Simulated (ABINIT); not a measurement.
**MgTe in ABINIT: convergence with cutoff**

MgTe:

```
Te Mg
1.0
     4.52000    0.00000    0.00000
    -2.26000    3.91443    0.00000
     0.00000    0.00000    7.33000
Te Mg
2 2
Direct
  0.66667 0.33333 0.88500
  0.33333 0.66667 0.38500
  0.66667 0.33333 0.50000
  0.33333 0.66667 0.00000
```

| Item | Value |
| --- | --- |
| Program | ABINIT 10.8.3 (patched build) |
| Task | single point |
| Functional | PBE |
| Potentials or basis | SPMS NC PBE v1.0 |
| Cutoff | 327 eV |
| k mesh | 5 × 5 × 3 |
| Occupations | fermi-dirac, width 0.05 eV |
| Spin | no spin polarisation |

These are the settings of the first run; the series varies cutoff, with any setting tied to it.

Hardware: 1 thread of Arm Neoverse V1 (shared host).

```csv
cutoff,"energy less the tightest run, at zero smearing (meV/atom)",largest force (eV/Å),gap on the mesh (eV),SCF cycles,CPU time (s),peak memory (GiB)
12 Ha,35677.66,0.190,2.014,13,23,0.06
15 Ha,8592.10,0.212,2.373,11,27,0.06
18 Ha,1477.03,0.236,2.507,11,40,0.08
21 Ha,168.45,0.235,2.538,12,50,0.08
25.5 Ha,4.14,0.237,2.541,12,67,0.1
30 Ha,2.01,0.237,2.540,12,95,0.12
34.5 Ha,0.97,0.237,2.541,12,110,0.14
40.5 Ha,0.21,0.237,2.541,12,150,0.16
48 Ha,0.00,0.237,2.541,12,190,0.2
```

Against the tightest run, the energy stays within 1 meV/atom from 34.5 Ha on; the largest force stays within 0.005 eV/Å from 18 Ha on; the gap on the mesh stays within 0.01 eV from 21 Ha on. The tightest run that finished is the yardstick and may itself not be fully converged.

Caveat, for the tightest run too: spin-orbit coupling is left out, which moves the levels of the heavy elements.
